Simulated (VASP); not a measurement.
# SrO: molecular dynamics at constant enthalpy

SrO, Fm-3m (no. 225), 216 atoms in the cell. PBE, molecular dynamics; PAW potentials Sr_sv, O (PBE set).

Ensemble: NpH; Starting temperature (K): 500; Forces from: machine-learned force field; Force field trained on: 16 atoms, 2x2x2 mesh.

## Input

INCAR.step1:
```
ML_LMLFF = T            
ML_MODE  = run          
IBRION   = 0              # ionic algorithm
ISYM     = 0            
ML_OUTBLOCK= 10           
TEBEG    = 500          
TEEND    = 500          
MDALGO   = 3            
ISIF     = 3              # what is computed and relaxed
LANGEVIN_GAMMA= 5 5          
LANGEVIN_GAMMA_L= 5            
PMASS    = 500          
NSW      = 5000           # ionic steps
POTIM    = 1.0            # step
RANDOM_SEED= 938 0 0       
```

INCAR.step2, as INCAR.step1 but for:
```
- LANGEVIN_GAMMA = 5 5
- LANGEVIN_GAMMA_L = 5
- NSW = 5000
+ LANGEVIN_GAMMA = 0 0
+ LANGEVIN_GAMMA_L = 0
+ NSW = 20000
```

KPOINTS:
```
k-points
0
Gamma
  1 1 1
```

POSCAR.step1:
```
SrO
1.0
   15.3978000000      0.0000000000      0.0000000000
    0.0000000000     15.3978000000      0.0000000000
    0.0000000000      0.0000000000     15.3978000000
Sr O
108 108
Direct
    0.1666666667      0.0000000000      0.0000000000
    0.1666666667      0.0000000000      0.3333333333
    0.1666666667      0.0000000000      0.6666666667
    0.1666666667      0.3333333333      0.0000000000
    0.1666666667      0.3333333333      0.3333333333
    0.1666666667      0.3333333333      0.6666666667
    0.1666666667      0.6666666667      0.0000000000
    0.1666666667      0.6666666667      0.3333333333
    0.1666666667      0.6666666667      0.6666666667
    0.5000000000      0.0000000000      0.0000000000
    0.5000000000      0.0000000000      0.3333333333
    0.5000000000      0.0000000000      0.6666666667
    0.5000000000      0.3333333333      0.0000000000
    0.5000000000      0.3333333333      0.3333333333
    0.5000000000      0.3333333333      0.6666666667
    0.5000000000      0.6666666667      0.0000000000
    0.5000000000      0.6666666667      0.3333333333
    0.5000000000      0.6666666667      0.6666666667
    0.8333333333      0.0000000000      0.0000000000
    0.8333333333      0.0000000000      0.3333333333
    0.8333333333      0.0000000000      0.6666666667
    0.8333333333      0.3333333333      0.0000000000
    0.8333333333      0.3333333333      0.3333333333
    0.8333333333      0.3333333333      0.6666666667
    0.8333333333      0.6666666667      0.0000000000
    0.8333333333      0.6666666667      0.3333333333
    0.8333333333      0.6666666667      0.6666666667
    0.1666666667      0.1666666667      0.1666666667
    0.1666666667      0.1666666667      0.5000000000
    0.1666666667      0.1666666667      0.8333333333
    0.1666666667      0.5000000000      0.1666666667
    0.1666666667      0.5000000000      0.5000000000
    0.1666666667      0.5000000000      0.8333333333
    0.1666666667      0.8333333333      0.1666666667
    0.1666666667      0.8333333333      0.5000000000
    0.1666666667      0.8333333333      0.8333333333
    0.5000000000      0.1666666667      0.1666666667
    0.5000000000      0.1666666667      0.5000000000
    0.5000000000      0.1666666667      0.8333333333
    0.5000000000      0.5000000000      0.1666666667
    0.5000000000      0.5000000000      0.5000000000
    0.5000000000      0.5000000000      0.8333333333
    0.5000000000      0.8333333333      0.1666666667
    0.5000000000      0.8333333333      0.5000000000
    0.5000000000      0.8333333333      0.8333333333
    0.8333333333      0.1666666667      0.1666666667
    0.8333333333      0.1666666667      0.5000000000
    0.8333333333      0.1666666667      0.8333333333
    0.8333333333      0.5000000000      0.1666666667
    0.8333333333      0.5000000000      0.5000000000
    0.8333333333      0.5000000000      0.8333333333
    0.8333333333      0.8333333333      0.1666666667
    0.8333333333      0.8333333333      0.5000000000
    0.8333333333      0.8333333333      0.8333333333
    0.0000000000      0.0000000000      0.1666666667
    0.0000000000      0.0000000000      0.5000000000
    0.0000000000      0.0000000000      0.8333333333
    0.0000000000      0.3333333333      0.1666666667
    0.0000000000      0.3333333333      0.5000000000
    0.0000000000      0.3333333333      0.8333333333
    0.0000000000      0.6666666667      0.1666666667
    0.0000000000      0.6666666667      0.5000000000
    0.0000000000      0.6666666667      0.8333333333
    0.3333333333      0.0000000000      0.1666666667
    0.3333333333      0.0000000000      0.5000000000
    0.3333333333      0.0000000000      0.8333333333
    0.3333333333      0.3333333333      0.1666666667
    0.3333333333      0.3333333333      0.5000000000
    0.3333333333      0.3333333333      0.8333333333
[... 95 lines left out ...]
    0.1666666667      0.0000000000      0.8333333333
    0.1666666667      0.3333333333      0.1666666667
    0.1666666667      0.3333333333      0.5000000000
    0.1666666667      0.3333333333      0.8333333333
    0.1666666667      0.6666666667      0.1666666667
    0.1666666667      0.6666666667      0.5000000000
    0.1666666667      0.6666666667      0.8333333333
    0.5000000000      0.0000000000      0.1666666667
    0.5000000000      0.0000000000      0.5000000000
    0.5000000000      0.0000000000      0.8333333333
    0.5000000000      0.3333333333      0.1666666667
    0.5000000000      0.3333333333      0.5000000000
    0.5000000000      0.3333333333      0.8333333333
    0.5000000000      0.6666666667      0.1666666667
    0.5000000000      0.6666666667      0.5000000000
    0.5000000000      0.6666666667      0.8333333333
    0.8333333333      0.0000000000      0.1666666667
    0.8333333333      0.0000000000      0.5000000000
    0.8333333333      0.0000000000      0.8333333333
    0.8333333333      0.3333333333      0.1666666667
    0.8333333333      0.3333333333      0.5000000000
    0.8333333333      0.3333333333      0.8333333333
    0.8333333333      0.6666666667      0.1666666667
    0.8333333333      0.6666666667      0.5000000000
    0.8333333333      0.6666666667      0.8333333333
    0.1666666667      0.1666666667      0.0000000000
    0.1666666667      0.1666666667      0.3333333333
    0.1666666667      0.1666666667      0.6666666667
    0.1666666667      0.5000000000      0.0000000000
    0.1666666667      0.5000000000      0.3333333333
    0.1666666667      0.5000000000      0.6666666667
    0.1666666667      0.8333333333      0.0000000000
    0.1666666667      0.8333333333      0.3333333333
    0.1666666667      0.8333333333      0.6666666667
    0.5000000000      0.1666666667      0.0000000000
    0.5000000000      0.1666666667      0.3333333333
    0.5000000000      0.1666666667      0.6666666667
    0.5000000000      0.5000000000      0.0000000000
    0.5000000000      0.5000000000      0.3333333333
    0.5000000000      0.5000000000      0.6666666667
    0.5000000000      0.8333333333      0.0000000000
    0.5000000000      0.8333333333      0.3333333333
    0.5000000000      0.8333333333      0.6666666667
    0.8333333333      0.1666666667      0.0000000000
    0.8333333333      0.1666666667      0.3333333333
    0.8333333333      0.1666666667      0.6666666667
    0.8333333333      0.5000000000      0.0000000000
    0.8333333333      0.5000000000      0.3333333333
    0.8333333333      0.5000000000      0.6666666667
    0.8333333333      0.8333333333      0.0000000000
    0.8333333333      0.8333333333      0.3333333333
    0.8333333333      0.8333333333      0.6666666667
```

Commands (each step's output is kept before the next begins):
```
cat potpaw_PBE.64/Sr_sv/POTCAR potpaw_PBE.64/O/POTCAR > POTCAR
cp ../ML_FF ML_FF
cp INCAR.step1 INCAR
cp POSCAR.step1 POSCAR
mpirun -np 8 vasp_std > vasp.out
cp CONTCAR POSCAR
cp ../ML_FF ML_FF
cp INCAR.step2 INCAR
mpirun -np 8 vasp_std > vasp.out
```

## Result

- Mean volume (Å³/atom): 18.074
- Mean temperature (K): 537
- Standard error of the mean temperature (K): 0.2
- Spread of the conserved energy (meV/atom): 0.01
- Standard error of the mean volume (Å³/atom): 0.0022
- Mean pressure (GPa): 0.00
- First-shell coordination: O-O 12.0, O-Sr 6.0
- Force error on the training data (eV/Å): 0.004
- Energy error on the training data (eV/atom): 0.0000

Course of the run:

| Time (fs) | Temperature (K) | Potential energy less the first (meV/atom) | Conserved energy less the first (meV/atom) | Volume (Å³/atom) |
|---|---|---|---|---|
| 10 | 535 | 0.0 | 0.00 | 18.158 |
| 1520 | 554 | -2.4 | 0.00 | 18.123 |
| 3030 | 571 | -4.7 | -0.00 | 18.166 |
| 4550 | 535 | 0.1 | 0.00 | 18.085 |
| 6230 | 525 | 1.3 | 0.00 | 18.095 |
| 7740 | 523 | 1.6 | 0.00 | 18.140 |
| 9250 | 527 | 1.1 | 0.00 | 17.998 |
| 10760 | 532 | 0.4 | -0.00 | 18.018 |
| 12270 | 556 | -2.7 | -0.00 | 18.119 |
| 13780 | 548 | -1.6 | -0.00 | 18.042 |
| 15460 | 544 | -1.1 | -0.00 | 17.969 |
| 16980 | 507 | 3.8 | 0.00 | 17.961 |
| 18490 | 540 | -0.5 | -0.00 | 18.131 |
| 20000 | 586 | -6.6 | -0.00 | 18.085 |

REPORT:
```
MDALGO =   3
        LANGEVIN_GAMMA =     0.000    0.000
      LANGEVIN_GAMMA_L =     0.000
               SCALING =       0
                 CNEXP =     9.000   14.000
                 PMASS =   500.00000
   LATTICE_CONSTRAINTS =   T T T (X,Y,Z) = 9 degree(s) of freedom
           RANDOM_SEED =               938                0                0

   original number of atomic DOF:        648
   number of independent constraints:      0
   number of active DOF:                 648

========================================
         MD step No.      10
========================================

   p_b>      0.000     -8.139      4.084     -4.055

   t_b>    500.000    535.666    521.363    535.470

  >Energies
                    E_tot             E_pot             E_kin               EPS                ES
   e_b>   -0.12710413E+04   -0.12861994E+04    0.15158138E+02    0.00000000E+00    0.00000000E+00

           RANDOM_SEED =               938            13140                0

[... steps left out ...]

========================================
         MD step No.   20000
========================================

   p_b>      0.000     -5.584      4.451     -1.132

   t_b>    500.000    583.094    760.086    585.518

  >Energies
                    E_tot             E_pot             E_kin               EPS                ES
   e_b>   -0.12710419E+04   -0.12876168E+04    0.16574915E+02    0.00000000E+00    0.00000000E+00

           RANDOM_SEED =               938           280000               26
```

REPORT.step1:
```
MDALGO =   3
        LANGEVIN_GAMMA =     5.000    5.000
      LANGEVIN_GAMMA_L =     5.000
               SCALING =       0
                 CNEXP =     9.000   14.000
                 PMASS =   500.00000
   LATTICE_CONSTRAINTS =   T T T (X,Y,Z) = 9 degree(s) of freedom
           RANDOM_SEED =               938                0                0

   original number of atomic DOF:        648
   number of independent constraints:      0
   number of active DOF:                 648

  Atomic velocities initialized by STEP_tb

  Lattice velocities initialized by STEP_tb

========================================
         MD step No.      10
========================================

   p_b>      0.000     39.190      3.545     42.735

   t_b>    500.000    426.049   1053.871    434.650

  >Energies
                    E_tot             E_pot             E_kin               EPS                ES
   e_b>   -0.12859117E+04   -0.12982158E+04    0.12304108E+02    0.00000000E+00    0.00000000E+00

           RANDOM_SEED =               938            14454                0

[... steps left out ...]

========================================
         MD step No.    5000
========================================

   p_b>      0.000     -9.175      4.210     -4.965

   t_b>    500.000    551.892    597.262    552.513

  >Energies
                    E_tot             E_pot             E_kin               EPS                ES
   e_b>   -0.12710584E+04   -0.12866990E+04    0.15640600E+02    0.00000000E+00    0.00000000E+00

           RANDOM_SEED =               938           571314                6
```

OSZICAR:
```
10 T=   535. E= -.12710413E+04 F= -.12861994E+04 E0= -.12861994E+04  EK= 0.15158E+02 SP= 0.00E+00 SK= 0.00E+00
     20 T=   514. E= -.12710407E+04 F= -.12855830E+04 E0= -.12855830E+04  EK= 0.14542E+02 SP= 0.00E+00 SK= 0.00E+00
     30 T=   514. E= -.12710407E+04 F= -.12855912E+04 E0= -.12855912E+04  EK= 0.14551E+02 SP= 0.00E+00 SK= 0.00E+00
     40 T=   537. E= -.12710412E+04 F= -.12862433E+04 E0= -.12862433E+04  EK= 0.15202E+02 SP= 0.00E+00 SK= 0.00E+00
     50 T=   559. E= -.12710416E+04 F= -.12868693E+04 E0= -.12868693E+04  EK= 0.15828E+02 SP= 0.00E+00 SK= 0.00E+00
     60 T=   558. E= -.12710415E+04 F= -.12868298E+04 E0= -.12868298E+04  EK= 0.15788E+02 SP= 0.00E+00 SK= 0.00E+00
     70 T=   540. E= -.12710412E+04 F= -.12863147E+04 E0= -.12863147E+04  EK= 0.15274E+02 SP= 0.00E+00 SK= 0.00E+00
     80 T=   525. E= -.12710410E+04 F= -.12858918E+04 E0= -.12858918E+04  EK= 0.14851E+02 SP= 0.00E+00 SK= 0.00E+00
     90 T=   526. E= -.12710410E+04 F= -.12859222E+04 E0= -.12859222E+04  EK= 0.14881E+02 SP= 0.00E+00 SK= 0.00E+00
    100 T=   543. E= -.12710415E+04 F= -.12864255E+04 E0= -.12864255E+04  EK= 0.15384E+02 SP= 0.00E+00 SK= 0.00E+00
[... left out ...]
  16920 T=   563. E= -.12710415E+04 F= -.12869720E+04 E0= -.12869720E+04  EK= 0.15931E+02 SP= 0.00E+00 SK= 0.00E+00
  17440 T=   528. E= -.12710411E+04 F= -.12859981E+04 E0= -.12859981E+04  EK= 0.14957E+02 SP= 0.00E+00 SK= 0.00E+00
  17950 T=   555. E= -.12710414E+04 F= -.12867413E+04 E0= -.12867413E+04  EK= 0.15700E+02 SP= 0.00E+00 SK= 0.00E+00
  18460 T=   549. E= -.12710416E+04 F= -.12865715E+04 E0= -.12865715E+04  EK= 0.15530E+02 SP= 0.00E+00 SK= 0.00E+00
  18970 T=   558. E= -.12710414E+04 F= -.12868403E+04 E0= -.12868403E+04  EK= 0.15799E+02 SP= 0.00E+00 SK= 0.00E+00
  19490 T=   539. E= -.12710409E+04 F= -.12863100E+04 E0= -.12863100E+04  EK= 0.15269E+02 SP= 0.00E+00 SK= 0.00E+00
  20000 T=   586. E= -.12710419E+04 F= -.12876168E+04 E0= -.12876168E+04  EK= 0.16575E+02 SP= 0.00E+00 SK= 0.00E+00
```

OSZICAR.step1:
```
10 T=   435. E= -.12859117E+04 F= -.12982158E+04 E0= -.12982158E+04  EK= 0.12304E+02 SP= 0.00E+00 SK= 0.00E+00
     20 T=   302. E= -.12852702E+04 F= -.12938236E+04 E0= -.12938236E+04  EK= 0.85534E+01 SP= 0.00E+00 SK= 0.00E+00
     30 T=   238. E= -.12845353E+04 F= -.12912852E+04 E0= -.12912852E+04  EK= 0.67499E+01 SP= 0.00E+00 SK= 0.00E+00
     40 T=   276. E= -.12837920E+04 F= -.12916103E+04 E0= -.12916103E+04  EK= 0.78183E+01 SP= 0.00E+00 SK= 0.00E+00
     50 T=   334. E= -.12831838E+04 F= -.12926526E+04 E0= -.12926526E+04  EK= 0.94688E+01 SP= 0.00E+00 SK= 0.00E+00
     60 T=   364. E= -.12827334E+04 F= -.12930439E+04 E0= -.12930439E+04  EK= 0.10310E+02 SP= 0.00E+00 SK= 0.00E+00
     70 T=   374. E= -.12824443E+04 F= -.12930270E+04 E0= -.12930270E+04  EK= 0.10583E+02 SP= 0.00E+00 SK= 0.00E+00
     80 T=   385. E= -.12819788E+04 F= -.12928697E+04 E0= -.12928697E+04  EK= 0.10891E+02 SP= 0.00E+00 SK= 0.00E+00
     90 T=   375. E= -.12813959E+04 F= -.12920160E+04 E0= -.12920160E+04  EK= 0.10620E+02 SP= 0.00E+00 SK= 0.00E+00
    100 T=   342. E= -.12810632E+04 F= -.12907499E+04 E0= -.12907499E+04  EK= 0.96867E+01 SP= 0.00E+00 SK= 0.00E+00
[... left out ...]
   4230 T=   437. E= -.12749208E+04 F= -.12872884E+04 E0= -.12872884E+04  EK= 0.12368E+02 SP= 0.00E+00 SK= 0.00E+00
   4360 T=   509. E= -.12743346E+04 F= -.12887341E+04 E0= -.12887341E+04  EK= 0.14400E+02 SP= 0.00E+00 SK= 0.00E+00
   4490 T=   479. E= -.12754344E+04 F= -.12889953E+04 E0= -.12889953E+04  EK= 0.13561E+02 SP= 0.00E+00 SK= 0.00E+00
   4620 T=   517. E= -.12730855E+04 F= -.12877290E+04 E0= -.12877290E+04  EK= 0.14643E+02 SP= 0.00E+00 SK= 0.00E+00
   4740 T=   516. E= -.12732181E+04 F= -.12878229E+04 E0= -.12878229E+04  EK= 0.14605E+02 SP= 0.00E+00 SK= 0.00E+00
   4870 T=   502. E= -.12735803E+04 F= -.12877913E+04 E0= -.12877913E+04  EK= 0.14211E+02 SP= 0.00E+00 SK= 0.00E+00
   5000 T=   553. E= -.12710584E+04 F= -.12866990E+04 E0= -.12866990E+04  EK= 0.15641E+02 SP= 0.00E+00 SK= 0.00E+00
```

Limits: the forces come from a machine-learned force field (ML_FF) trained on 16 atoms, 2x2x2 mesh in a run that isn't shown, not from a calculation at each step.

VASP 6.6.1 took 367 s on 8 cores (Intel Xeon Platinum 8259CL @ 2.50GHz (Skylake/Cascade Lake)), a shared host.
